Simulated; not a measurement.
**SiO2 under strain: Electric field gradients**

The cell is a Materials Project structure (computed, not necessarily an observed phase), relaxed with PBE at fixed cell and then changed (z stretched by 3 %).

```xyz
24
Lattice="7.0818 0.0000 0.0000 0.0000 7.0818 0.0000 0.0000 0.0000 7.2942" Properties=species:S:1:pos:R:3 pbc="T T T"
Si    6.9198    3.7029    3.4803
Si    3.7029    3.3789    7.1274
Si    3.3789    6.9198    3.8139
Si    0.1620    0.1620    0.1668
Si    5.0576    5.5650    1.5623
Si    5.5650    1.5168    5.2094
Si    1.5168    5.0576    5.7319
Si    2.0241    2.0241    2.0848
O     6.0954    2.3570    3.8850
O     2.5545    1.1839    3.4092
O     0.9864    5.8979    7.0563
O     1.1839    3.3099    2.6311
O     6.8508    0.9864    6.0748
O     3.3099    2.5545    1.2194
O     2.3570    3.7718    6.2782
O     3.7718    6.0954    2.4277
O     1.0920    1.0920    1.1247
O     2.4489    5.9898    4.7718
O     4.6328    2.4489    6.1695
O     5.9898    4.6328    2.5224
O     4.5272    4.7248    0.2379
O     0.2310    4.5272    4.8665
O     4.7248    0.2310    4.6631
O     5.8979    6.8508    1.0160
```

Sites (sets of like atoms) are named by element and the number of their first atom in this list.

All values are calculated (DFT, PBE, plane waves and PAW (field gradients read without the response of the frozen cores, which leaves them typically 4 to 6 % off), scalar-relativistic, 420 eV cutoff, Γ-centred 3×3×3 k-points, Fermi–Dirac smearing 0.02 eV), not measured.

C_Q = eQV_zz/h, which is 24.18 MHz for Q = 1 b and V_zz = 10²¹ V/m²; η = (V_xx − V_yy)/V_zz.

17O: I = 5/2, Q = -25.58 mb. Q values from Pyykkö, Mol. Phys. 116, 1328 (2018).

**Question.** Which values are expected at the nuclei?

**Answer.** 

```
site  atoms (order as listed)                      first shell  V_zz (10²¹ V/m²)     η  C_Q (MHz)
 Si1               1, 2, 3, 4               4 O at 1.63–1.66 Å             -0.51  0.85          –
 Si5               5, 6, 7, 8               4 O at 1.63–1.66 Å             -0.65  0.80          –
  O9            9, 10, 11, 21  2 Si at 1.63–1.66 Å, angle 141°             10.09  0.21      -6.24
 O12           12, 15, 23, 24  2 Si at 1.63–1.64 Å, angle 142°             10.10  0.23      -6.25
 O13           13, 14, 16, 22  2 Si at 1.64–1.66 Å, angle 142°             10.44  0.24      -6.46
 O17           17, 18, 19, 20       2 Si at 1.63 Å, angle 180°             11.48  0.04      -7.10
```

At O9, O12 and O13 V_zz runs parallel to the line that joins its two neighbours (within 2°) in each case. At O17 V_zz points along the line of its two bonds (within 2°).

Si has no stable isotope with a ground-state quadrupole moment in the table, so no C_Q is given.

The atoms aren't relaxed in the changed cell (largest force 0.8 eV/Å).

The run behind this (24 atoms in its input) took 30 s of wall time on one thread of Intel Xeon Platinum 8259CL (Skylake/Cascade Lake), with a peak memory of 0.65 GiB. Command: `dft run input.yaml --threads 1 --pin off --max-ram 3072MiB --backend cpu --events-out ev --progress --plain --runs-dir out`. The host was shared, so the time is rough. The program was a development build.
